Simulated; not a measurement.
**NbN: pressure against volume**

The task here is to estimate one member of a computed series from the others.

Method: DFT LDA, scalar-relativistic.

## The structure to begin with

The structure is hexagonal, space group P6_3/mmc (No. 194). Conventional cell: a = 2.967 Å, b = 2.967 Å, c = 5.538 Å, α = 90.00°, β = 90.00°, γ = 120.00°. Around Nb (site symmetry -6m2) lie 6 N at 2.20 Å. Around N (site symmetry -3m) lie 6 Nb at 2.20 Å.

Coordinates:

```
Nb N
1.0
     2.96700    0.00000    0.00000
    -1.48350    2.56950    0.00000
     0.00000    0.00000    5.53800
Nb N
2 2
Direct
  0.33333 0.66667 0.25000
  0.66667 0.33333 0.75000
  0.00000 0.00000 0.00000
  0.00000 0.00000 0.50000
```

Atoms are numbered in the order of the input: Nb1, Nb2, N3, N4.

Set-up of the first run:

Input file input.yaml:

```yaml
crystal:
  lattice:
    - [2.9269016119, 0.0, 0.0]
    - [-1.463450806, 2.5347711503, 0.0]
    - [0.0, 0.0, 5.4631529871]
  atoms:
    - { symbol: Nb, position: [0.3333333333, 0.6666666667, 0.25] }
    - { symbol: Nb, position: [0.6666666667, 0.3333333333, 0.75] }
    - { symbol: "N", position: [0.0, 0.0, 0.0] }
    - { symbol: "N", position: [0.0, 0.0, 0.5] }
kpoints:
  mp_grid: { grid: [13, 13, 6] }
  band_path:
    path:
      - [0.0, 0.0, 0.0]
      - [0.5, 0.0, 0.0]
      - [0.3333333333, 0.3333333333, 0.0]
      - [0.0, 0.0, 0.0]
      - [0.0, 0.0, 0.5]
      - [0.5, 0.0, 0.5]
      - [0.3333333333, 0.3333333333, 0.5]
      - [0.0, 0.0, 0.5]
      - [0.5, 0.0, 0.5]
    npoints: 5
scf:
  occupations: { method: fermi_dirac, width: 0.03 }
hamiltonian:
  xc: lda
  pseudopotentials: { kind: all_electron, lapw: { basis_error: 0.0005 } }
output:
  forces: true
  stress: true
  eigenvalues: true
```

Started as:

```bash
dft run input.yaml --threads 1 --pin off --max-ram 4096MiB --backend cpu --events-out ev --progress --plain --runs-dir out
```

Steps of the session up to this table: Volume × 0.96, LAPW; Volume × 0.96, PAW; Volume × 0.96, crystal datasets; Volume × 0.99, LAPW; Volume × 0.99, PAW; Volume × 0.99, crystal datasets; Volume × 1.02, LAPW; Volume × 1.02, PAW; Volume × 1.02, crystal datasets; Volume × 1.06, LAPW; Volume × 1.06, PAW; Volume × 1.06, crystal datasets.

One table of the session follows, with a row left open; its other results are not shown here.

It belongs to the step «Fits». 

```
          method  volume (Å³/atom)  pressure (GPa)
            LAPW            10.133            4.73
            LAPW            10.449           -6.19
            LAPW            10.766          -15.45
            LAPW            11.188          -25.64
             PAW            10.133            4.68
             PAW            10.449               ?
             PAW            10.766          -15.49
             PAW            11.188          -25.68
crystal datasets            10.133            4.73
crystal datasets            10.449           -6.19
crystal datasets            10.766          -15.45
crystal datasets            11.188          -25.64
```

Estimate the missing values for PAW, 10.449.

The run gave: pressure (GPa): -6.23. In the column «pressure (GPa)» it lies between crystal datasets, 10.766 (-15.45) and LAPW, 10.449 (-6.19).

Caveats from the session: Shape and positions are held, so a fully relaxed modulus can be lower. Warnings in the runs' records: gradients without spin orbit, crystal datasets made.

Run times: 12 timed runs behind this (inputs of 4 atoms) took 5.6 s to 1.8 min of wall time each (median 29 s), on one thread of Intel Xeon Platinum 8259CL (Skylake/Cascade Lake). The hosts were shared with other jobs. The program was a development build.
